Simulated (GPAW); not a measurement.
# BaB6 (Pm-3m) in GPAW: single point with LDA

Aim: the single point of BaB6 with LDA.

Everything below comes from runs of GPAW 26.7.0. Logs are shortened: lines on timing, memory, paths and dates and some standing lists are left out, and cuts for length are marked. The log counts tension as positive stress, the text compression.

### Step 1. The structure

Symmetry: Pm-3m, No. 221, cubic system. The conventional cell has a = 4.268 Å, b = 4.268 Å, c = 4.268 Å, α = 90.00°, β = 90.00°, γ = 90.00°. Around Ba (site symmetry m-3m) lie 24 B at 3.14 Å. B (site symmetry 4mm) has 5 B at 1.77 Å as nearest neighbours.

### Step 2. Single point, LDA

Input file run.py:

```python
from ase import Atoms
from ase.dft.bandgap import bandgap
from ase.io import write
from ase.units import GPa
from gpaw import GPAW, PW

atoms = Atoms(['Ba', 'B', 'B', 'B', 'B', 'B', 'B'],
              cell=[[4.268, 0.0, 0.0],
                    [0.0, 4.268, 0.0],
                    [0.0, 0.0, 4.268]],
              scaled_positions=[[0.0, 0.0, 0.0],
                                [0.5, 0.5, 0.793],
                                [0.5, 0.5, 0.207],
                                [0.5, 0.793, 0.5],
                                [0.793, 0.5, 0.5],
                                [0.5, 0.207, 0.5],
                                [0.207, 0.5, 0.5]],
              pbc=True)

calc = GPAW(mode=PW(600),
            xc='LDA',
            kpts={'size': (5, 5, 5), 'gamma': True},
            occupations={'name': 'fermi-dirac', 'width': 0.05},
            nbands=29,
            maxiter=120,
            txt='gpaw.txt')
atoms.calc = calc
energy = atoms.get_potential_energy()
forces = atoms.get_forces()
stress = atoms.get_stress()
calc.write('gs.gpw')
write('result.traj', atoms)
print(f'Energy: {energy:.6f} eV')
print('Forces (eV/A):')
print(forces.round(4))
print('Stress (GPa):', (stress / GPa).round(3))
print('Fermi level:', round(calc.get_fermi_level(), 4), 'eV')
print(f'Gap: {bandgap(calc)[0]:.4f} eV, direct: {bandgap(calc, direct=True)[0]:.4f} eV')
```

Potentials or basis: the program's PAW data sets (release 1.2.1) made for this functional, pw.

The run is started by

```sh
$ OMP_NUM_THREADS=1 python run.py
```

gpaw.txt:

```text
__  _  _
 | _ |_)|_||  |
 |__||  | ||/\| - 26.7.0

Input parameters:
  mode=PW(ecut=600.0),
  kpts=MonkhorstPack(size=(5, 5, 5), gamma=True),
  maxiter=120,
  nbands=29,
  occupations=Occupations(name='fermi-dirac', width=0.05),
  xc=XC(name='LDA')

Diagonalizing LCAO Hamiltonian
Converting LCAO to pw mode
    .---------.
   /|         |
  / |         |
 *  |  BB     |
 |  |B    B   |
 |  .--B------.
 | /         /
 |/         /
 Ba--------*

Atoms  # Å, Bohr magnetons
|   | symbol |        x |        y |        z |    initial magnetic moments |
|---|--------|----------|----------|----------|-----------------------------|
| 0 |     Ba | 0.000000 | 0.000000 | 0.000000 | ( 0.0000,  0.0000,  0.0000) |
| 1 |      B | 2.134000 | 2.134000 | 3.384524 | ( 0.0000,  0.0000,  0.0000) |
| 2 |      B | 2.134000 | 2.134000 | 0.883476 | ( 0.0000,  0.0000,  0.0000) |
| 3 |      B | 2.134000 | 3.384524 | 2.134000 | ( 0.0000,  0.0000,  0.0000) |
| 4 |      B | 3.384524 | 2.134000 | 2.134000 | ( 0.0000,  0.0000,  0.0000) |
| 5 |      B | 2.134000 | 0.883476 | 2.134000 | ( 0.0000,  0.0000,  0.0000) |
| 6 |      B | 0.883476 | 2.134000 | 2.134000 | ( 0.0000,  0.0000,  0.0000) |

Unit cell  # Å
| periodic |        x |        y |        z |  lengths |    angles |
|----------|----------|----------|----------|----------|-----------|
|      yes | 4.268000 | 0.000000 | 0.000000 | 4.268000 | 90.000000 |
|      yes | 0.000000 | 4.268000 | 0.000000 | 4.268000 | 90.000000 |
|      yes | 0.000000 | 0.000000 | 4.268000 | 4.268000 | 90.000000 |

Number of symmetries: 48
Symmetry operations  # r_c * U_cc + t_c -> r_c
|    | kind |            matrix            |
|----|------|------------------------------|
|  0 |  E   |  1, 0, 0,  0, 1, 0,  0, 0, 1 |
|  1 |  σ   |  1, 0, 0,  0, 1, 0,  0, 0,-1 |
|  2 |  σ   |  1, 0, 0,  0, 0, 1,  0, 1, 0 |
|  3 |  C4  |  1, 0, 0,  0, 0, 1,  0,-1, 0 |
|  4 |  C4  |  1, 0, 0,  0, 0,-1,  0, 1, 0 |
|  5 |  σ   |  1, 0, 0,  0, 0,-1,  0,-1, 0 |
|  6 |  σ   |  1, 0, 0,  0,-1, 0,  0, 0, 1 |
|  7 |  C2  |  1, 0, 0,  0,-1, 0,  0, 0,-1 |
|  8 |  σ   |  0, 1, 0,  1, 0, 0,  0, 0, 1 |
|  9 |  C2  |  0, 1, 0,  1, 0, 0,  0, 0,-1 |
| 10 |  C3  |  0, 1, 0,  0, 0, 1,  1, 0, 0 |
| 11 |  S6  |  0, 1, 0,  0, 0, 1, -1, 0, 0 |
| 12 |  S6  |  0, 1, 0,  0, 0,-1,  1, 0, 0 |
| 13 |  C3  |  0, 1, 0,  0, 0,-1, -1, 0, 0 |
| 14 |  C4  |  0, 1, 0, -1, 0, 0,  0, 0, 1 |
| 15 |  S4  |  0, 1, 0, -1, 0, 0,  0, 0,-1 |
| 16 |  C3  |  0, 0, 1,  1, 0, 0,  0, 1, 0 |
| 17 |  S6  |  0, 0, 1,  1, 0, 0,  0,-1, 0 |
| 18 |  σ   |  0, 0, 1,  0, 1, 0,  1, 0, 0 |
| 19 |  C4  |  0, 0, 1,  0, 1, 0, -1, 0, 0 |
| 20 |  C2  |  0, 0, 1,  0,-1, 0,  1, 0, 0 |
| 21 |  S4  |  0, 0, 1,  0,-1, 0, -1, 0, 0 |
| 22 |  S6  |  0, 0, 1, -1, 0, 0,  0, 1, 0 |
| 23 |  C3  |  0, 0, 1, -1, 0, 0,  0,-1, 0 |
| 24 |  S6  |  0, 0,-1,  1, 0, 0,  0, 1, 0 |
| 25 |  C3  |  0, 0,-1,  1, 0, 0,  0,-1, 0 |
| 26 |  C4  |  0, 0,-1,  0, 1, 0,  1, 0, 0 |
| 27 |  σ   |  0, 0,-1,  0, 1, 0, -1, 0, 0 |
| 28 |  S4  |  0, 0,-1,  0,-1, 0,  1, 0, 0 |
| 29 |  C2  |  0, 0,-1,  0,-1, 0, -1, 0, 0 |
| 30 |  C3  |  0, 0,-1, -1, 0, 0,  0, 1, 0 |
| 31 |  S6  |  0, 0,-1, -1, 0, 0,  0,-1, 0 |
| 32 |  C4  |  0,-1, 0,  1, 0, 0,  0, 0, 1 |
| 33 |  S4  |  0,-1, 0,  1, 0, 0,  0, 0,-1 |
| 34 |  S6  |  0,-1, 0,  0, 0, 1,  1, 0, 0 |
| 35 |  C3  |  0,-1, 0,  0, 0, 1, -1, 0, 0 |
| 36 |  C3  |  0,-1, 0,  0, 0,-1,  1, 0, 0 |
| 37 |  S6  |  0,-1, 0,  0, 0,-1, -1, 0, 0 |
| 38 |  σ   |  0,-1, 0, -1, 0, 0,  0, 0, 1 |
| 39 |  C2  |  0,-1, 0, -1, 0, 0,  0, 0,-1 |
| 40 |  σ   | -1, 0, 0,  0, 1, 0,  0, 0, 1 |
| 41 |  C2  | -1, 0, 0,  0, 1, 0,  0, 0,-1 |
| 42 |  C2  | -1, 0, 0,  0, 0, 1,  0, 1, 0 |
| 43 |  S4  | -1, 0, 0,  0, 0, 1,  0,-1, 0 |
| 44 |  S4  | -1, 0, 0,  0, 0,-1,  0, 1, 0 |
| 45 |  C2  | -1, 0, 0,  0, 0,-1,  0,-1, 0 |
| 46 |  C2  | -1, 0, 0,  0,-1, 0,  0, 0, 1 |
| 47 |  i   | -1, 0, 0,  0,-1, 0,  0, 0,-1 |

BZ-sampling:
  Number of BZ points: 125
  Number of IBZ points: 10

  Monkhorst-Pack size: [5, 5, 5]
  Monkhorst-Pack shift: [0, 0, 0]

K-points  # in reciprocal-cell coordinates
|   |                                coordinates |     weight |
|---|--------------------------------------------|------------|
| 0 | (  0.00000000,   0.00000000,   0.00000000) | 0.00800000 |
| 1 | (  0.20000000,   0.00000000,   0.00000000) | 0.04800000 |
| 2 | (  0.20000000,   0.20000000,   0.00000000) | 0.09600000 |
| 3 | (  0.20000000,   0.20000000,   0.20000000) | 0.06400000 |
| 4 | (  0.40000000,   0.00000000,   0.00000000) | 0.04800000 |
| 5 | (  0.40000000,   0.20000000,   0.00000000) | 0.19200000 |
| 6 | (  0.40000000,   0.20000000,   0.20000000) | 0.19200000 |
| 7 | (  0.40000000,   0.40000000,   0.00000000) | 0.09600000 |
| 8 | (  0.40000000,   0.40000000,   0.20000000) | 0.19200000 |
| 9 | (  0.40000000,   0.40000000,   0.40000000) | 0.06400000 |

Plane wave coefficients: 2613
Cutoff: 600.0 eV

Spin-components: 1 (collinear spins)
Bands:           29
Projectors:      36
Spin-degeneracy: 2
Datatype:        complex128

Parallelization:
  kpt:    1
  domain: 1
  band:   1

Density:
  Valence electrons: 28.0
  Components: 1
  Grid points: [25 25 25]
  Charge: 0.0  # |e|

Potential:
  Grid points: [25 25 25]

species:
  Ba:
    name:    Barium
    Z:       56.0
    valence: 10
    core:    46
    charge:  0.0  # [|e|]
    compensation charges:
      type: gauss
      rc: 0.37  # [Å]
      lmax: 2
    cutoffs:
      filter: 2.06  # [Å]
      core: 2.33  # [Å]
    projectors
    | kind |    occ | energy [eV] | rcut [Å] |
    |------|--------|-------------|----------|
    |   5s |  2.000 |     -33.774 |    1.164 |
    |   6s |  2.000 |      -3.346 |    1.164 |
    |   5p |  6.000 |     -18.813 |    1.164 |
    |    p |        |       0.000 |    1.164 |
    |    d |        |       0.000 |    1.164 |
    |    d |        |      27.211 |    1.164 |

    Using partial waves for Ba as LCAO basis

  B:
    name:    Boron
    Z:       5.0
    valence: 3
    core:    2
    charge:  0.0  # [|e|]
    compensation charges:
      type: gauss
      rc: 0.20  # [Å]
      lmax: 2
    cutoffs:
      filter: 1.14  # [Å]
      core: 1.42  # [Å]
    projectors
    | kind |    occ | energy [eV] | rcut [Å] |
    |------|--------|-------------|----------|
    |   2s |  2.000 |      -9.383 |    0.635 |
    |   2p |  1.000 |      -3.714 |    0.635 |
    |    s |        |      17.828 |    0.635 |
    |    p |        |      23.498 |    0.635 |
    |    d |        |       0.000 |    0.635 |

    Using partial waves for B as LCAO basis

Reference energy: -225083.459257  # eV

eigensolver:
  PPCG
  Converge bands: occupied
  niter=2

density mixing:
  MSR1-Mixer
  Pratt-step length: 0.05
  Maximum mixing coefficient: 0.75
  Old densities: 10
  SVD Regularization: 0.005
  Good broyden scale: 1.0
  Trust region scale: 1.0
  Backstep threshold: 4.0
  History deletion threshold: 6.0
  Fourier metric: weight=20.0, sigma=0.015

occupation numbers:
  Fermi-Dirac:
    width: 0.0500  # eV

poisson solver:
  ecut: 4800.0  # eV

xc functional:
  name: None

convergence criteria:
- Maximum [total energy] change in last 3 cyles: 0.0005 eV / valence electron
- Maximum integral of absolute [dens]ity change: 0.0001 electrons / valence electron
- Maximum integral of absolute [eigenst]ate change: 4e-08 eV^2 / valence electron
maximum number of iterations: 120

SCF iterations
|iter     | |      energy | eigst |  dens |
|---------|-|-------------|-------|-------|
|iter:   1| |  -54.053935 | +0.09 |       |
|iter:   2| |  -53.236005 | -1.49 | -0.80 |
|iter:   3| |  -50.009542 | -1.00 | -0.85 |
|iter:   4| |  -49.986760 | -2.90 | -1.67 |
|iter:   5| |  -49.986576 | -3.64 | -1.99 |
|iter:   6| |  -49.986339c| -4.49 | -2.58 |
|iter:   7| |  -49.986162c| -5.55 | -3.12 |
|iter:   8| |  -49.986163c| -7.41c| -4.20c|

Converged in 8 steps
Energy contributions relative to reference atoms: (reference = -225083.459257)

Energy contributions:
  Kinetic:          40.662314
  Coulomb:         -32.038677
  Zero:             -0.019581
  External:          0.000000
  Xc:              -58.587085
  Entropy:          -0.006267
  Spinorbit:         0.000000
  ----------------------------
  Free energy:     -49.989296
  Extrapolated:    -49.986163

dipole moment: (-25.747251, -25.747251, -25.747251)  # |e|*Ang

Fermi level: 7.969
Eigenvalues  # (at kpt = [0.000, 0.000, 0.000])
| band index |      eig [eV] | occ [0-2] |
|------------|---------------|-----------|
|          0 |       -18.530 |     2.000 |
|        ... |               |           |
|          6 |         2.304 |     2.000 |
|          7 |         2.304 |     2.000 |
|          8 |         2.304 |     2.000 |
|          9 |         3.160 |     2.000 |
|         10 |         3.160 |     2.000 |
|         11 |         7.618 |     1.998 |
[... 8 lines left out ...]
|         20 |        14.777 |     0.000 |
|         21 |        14.777 |     0.000 |
|        ... |               |           |
|         28 |        20.765 |     0.000 |

Gap: 0.075 eV
Transition (v -> c):
  (s=0, k=4, n=13, [0.40, 0.00, 0.00]) -> (s=0, k=4, n=14, [0.40, 0.00, 0.00])
No difference between direct/indirect transitions

Forces  # eV/Ang
|        x |        y |        z |
|----------|----------|----------|
|  0.00000 |  0.00000 |  0.00000 |  # Ba   0
| -0.00000 |  0.00000 |  0.21386 |  # B    1
| -0.00000 |  0.00000 | -0.21386 |  # B    2
| -0.00000 |  0.21386 |  0.00000 |  # B    3
|  0.21386 |  0.00000 |  0.00000 |  # B    4
| -0.00000 | -0.21386 |  0.00000 |  # B    5
| -0.21386 | -0.00000 |  0.00000 |  # B    6

Stress tensor  # eV/Ang^3
|        x |        y |        z |
|----------|----------|----------|
| 0.033768 | 0.000000 | 0.000000 |
| 0.000000 | 0.033768 | 0.000000 |
| 0.000000 | 0.000000 | 0.033768 |

# Writing to gs.gpw (mode='')
```

Run time: 11 s. Hardware: 1 thread of Arm Neoverse V2, shared host; peak memory 0.17 GiB.

Results:

* Free energy: -49.9893 eV
* Pressure: -5.4 GPa
* Largest force: 0.214 eV/Å
* Band gap on the k mesh: 0.08 eV, direct

Forces in eV/Å, atoms in the order of the input:
```
Ba   0.000  0.000  0.000
B    0.000  0.000  0.214
B    0.000  0.000 -0.214
B    0.000  0.214  0.000
B    0.214  0.000  0.000
B    0.000 -0.214  0.000
B   -0.214  0.000  0.000
```

Levels at points of the mesh, in eV from the valence-band top:
```tsv
k point	band 11	band 12	band 13	band 14	band 15	band 16	band 17	band 18
(0.00, 0.00, 0.00)	-4.77	-0.31	-0.31	-0.31	2.90	2.90	2.90	3.96
```

Caveat: the cutoff is short for stress and forces, so pressures can be off by a GPa or more; spin-orbit coupling is left out, which moves the levels of the heavy elements; an odd mesh through Γ misses points on the zone boundary, where band edges often lie.
